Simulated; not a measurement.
**ZrAl: frozen-core PAW against all-electron methods**

```
Zr Al
1.0
     1.68934   -5.44784    0.00000
     1.68934    5.44784    0.00000
     0.00000    0.00000    4.26311
Zr Al
2 2
Direct
  0.15932 0.84068 0.75000
  0.84068 0.15932 0.25000
  0.42872 0.57128 0.75000
  0.57128 0.42872 0.25000
```

Atoms are numbered in the order listed.

The cell is the one relaxed in the Materials Project (mp-11233), not relaxed further here; entries there can be hypothetical.

Levels of theory: DFT, PBE, PAW with the program's default frozen-core files, scalar-relativistic; DFT, PBE, all-electron PAW with datasets made for the crystal, scalar-relativistic; DFT, PBE, all-electron LAPW, scalar-relativistic.

For PAW: a Γ-centred 11×11×9 k mesh, Fermi–Dirac smearing of 0.05 eV, cutoff 420 eV, no spin polarisation. The crystal-made all-electron datasets (AE datasets) take a cutoff of 220 eV at this cell. LAPW targets a basis error of 0.5 meV/atom. The runs share mesh, smearing and spin set-up. Plane-wave (PAW) pressures include the program's estimate of the Pulay term.

Stress and pressure are positive in compression.

Spin–orbit coupling is left out, which moves gradients at and beside heavy atoms by some per cent and at worst by a factor of two.

In a metal, gradients converge slowly with the k mesh: the values move by tens of per cent from one mesh to another, at times in sign, so only the comparison on one mesh counts.

Levels count from the Fermi level.

| quantity | PAW | AE datasets | LAPW |
| --- | --- | --- | --- |
| pressure (GPa) | 0.70 | 0.68 | 0.68 |
| stress xx (GPa) | 0.47 | 0.48 | 0.48 |
| stress yy (GPa) | 0.68 | 0.66 | 0.66 |
| stress zz (GPa) | 0.96 | 0.91 | 0.91 |
| force on Zr1, y (eV/Å) | -0.055 | -0.055 | -0.054 |
| force on Al3, y (eV/Å) | 0.044 | 0.044 | 0.044 |
| highest filled level at T (eV) | -0.220 | -0.220 | -0.220 |
| lowest empty level at T (eV) | 1.327 | 1.327 | 1.327 |
| highest filled level at C0 (eV) | -0.071 | -0.069 | -0.069 |
| lowest empty level at C0 (eV) | 0.592 | 0.594 | 0.594 |
| highest filled level at Γ (eV) | -1.458 | -1.459 | -1.459 |
| lowest empty level at Γ (eV) | 0.056 | 0.057 | 0.057 |
| field gradient Vzz at Zr1 (10²¹ V/m²) | -8.30 | -8.26 | – |
| field gradient Vzz at Al3 (10²¹ V/m²) | 2.04 | 2.06 | – |

PAW's pressure differs from the LAPW value by +0.02 GPa.

Timing: 3 timed runs behind this (inputs of 4 atoms) took 42 s to 2 min of wall time each, on one thread (processor not recorded). The program was a development build.
